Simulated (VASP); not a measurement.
A run of VASP 6.6.1 is set up as follows.

File INCAR:

```
SYSTEM = Ga2Se3
PREC = Accurate
ENCUT = 520
EDIFF = 1E-6
ISMEAR = 0
SIGMA = 0.1
LREAL = .False.
LASPH = .True.
NELM = 100
ALGO = Fast
ISIF = 2
LWAVE = .False.
LCHARG = .False.
GGA = PE
NBANDS = 55
```

KPOINTS

```
Automatic mesh
0
Gamma
  4 4 4
  0 0 0
```

Contents of POSCAR:

```
Ga2Se3
1.0
    3.3623970000     -5.9052290000      0.0000000000
    3.3623970000      5.9052290000      0.0000000000
   -2.1429850000      0.0000000000      6.3385550000
Ga Se
4 6
Direct
    0.7206240000      0.2176520000      0.4957580000
    0.2176520000      0.7206240000      0.9957580000
    0.4145680000      0.5856390000      0.4986730000
    0.5856390000      0.4145680000      0.9986730000
    0.2595840000      0.4161520000      0.1132190000
    0.4161520000      0.2595840000      0.6132190000
    0.7815600000      0.9516180000      0.6360450000
    0.9516180000      0.7815600000      0.1360450000
    0.0984280000      0.6137190000      0.6087240000
    0.6137190000      0.0984280000      0.1087240000
```

Potentials or basis: VASP PAW PBE potentials, release 64 (Ga_d, Se).

Run with:

```bash
$ cat potpaw_PBE.64/Ga_d/POTCAR potpaw_PBE.64/Se/POTCAR > POTCAR
$ mpirun -np 1 vasp_std > vasp.out
```

Problem. What does it give for the band gap on the k mesh?

Solution. 1.16 eV, direct.

Problem. Predict the largest force.

Solution. 0.348 eV/Å.

Problem. What does it give for the pressure?

Solution. 2.4 GPa.

Forces on the atoms (eV/Å):
```
Ga   0.008  0.061 -0.027
Ga   0.008 -0.061 -0.027
Ga  -0.022 -0.014 -0.012
Ga  -0.022  0.014 -0.012
Se  -0.242 -0.034 -0.083
Se  -0.242  0.034 -0.083
Se   0.143 -0.226  0.223
Se   0.143  0.226  0.223
Se   0.112  0.175 -0.101
Se   0.112 -0.175 -0.101
```

A k mesh can miss the band edges.

Time and hardware: the PBE single point behind this (10 atoms in its input) took 11 min of wall time on one MPI rank of AMD EPYC 7R13 (Zen 3). The host was shared with other jobs, which can slow a run.
